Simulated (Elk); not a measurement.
## Bands of Rb

```yaml
crystal:
  lattice:
    - [2.53818, -4.44472, 0.00000]
    - [2.53818, 4.44472, 0.00000]
    - [0.00000, 0.00000, 8.44800]
  atoms:
    - { symbol: Rb, position: [0.83971, 0.16029, 0.25000] }
    - { symbol: Rb, position: [0.16029, 0.83971, 0.75000] }
```

Atoms are numbered in the order listed.

The cell is the one relaxed in the Materials Project (mp-975204), not relaxed further here; entries there can be hypothetical.

All numbers below come from DFT, TB-mBJ exchange potential with LDA correlation, all-electron APW+lo, Dirac cores, scalar-relativistic bands (Elk 11.2.3 with local patches).

The runs use a Γ-centred 8×8×4 k mesh, Fermi–Dirac smearing of 0.0544 eV, R·Kmax = 8 on the mean sphere radius, lmax = 10, no spin polarisation; local orbitals for empty d or f shells were added to the species files; no run of a second program bears this one out, and levels, gaps and moments can depend on Elk's basis and start.

Points in fractions of the reciprocal vectors of this cell: Γ (0, 0, 0), Y (-0.5, 0.5, 0), C0 (-0.332, 0.668, 0), Σ0 (0.332, 0.332, 0), Z (0, 0, 0.5), A0 (0.332, 0.332, 0.5), E0 (-0.332, 0.668, 0.5), T (-0.5, 0.5, 0.5). The path runs Γ–Y–C0–Σ0–Γ–Z–A0–E0–T. Energies are in eV from the Fermi level; (×n) counts levels within 4 meV of each other, which need not be degenerate by symmetry.

(1) List the levels at E0 between -20 and 6 eV.

(2) List the levels at A0 between -20 and 6 eV.

(3) List the levels at C0 between -20 and 6 eV.

(4) What is the band gap?

## Answers

(1) -13.89 (×2), -13.88 (×2), -13.85 (×2), 1.14 (×2), 1.16 (×2), 1.32 (×2), 3.40 (×2), 3.92 (×2), 4.90 (×2), 5.02 (×2), 5.92 (×2).

(2) -13.89 (×2), -13.88 (×2), -13.85 (×2), 1.14 (×2), 1.16 (×2), 1.32 (×2), 3.40 (×2), 3.92 (×2), 4.90 (×2), 5.02 (×2), 5.92 (×2).

(3) -13.89, -13.88 (×2), -13.87, -13.86, -13.86, 0.75, 0.77, 0.90, 1.59, 2.13, 2.20, 2.56, 3.11, 3.14, 4.58, 4.61, 4.64, 5.08, 5.95, 5.98.

(4) none: bands cross the Fermi level, a metal.

Timing: the Elk run behind this (2 atoms in its input) needed 2.9 min on one thread of Intel Xeon Platinum 8488C (Sapphire Rapids). The command was `OMP_NUM_THREADS=1 elk`. The host was shared with other jobs, which can slow a run.
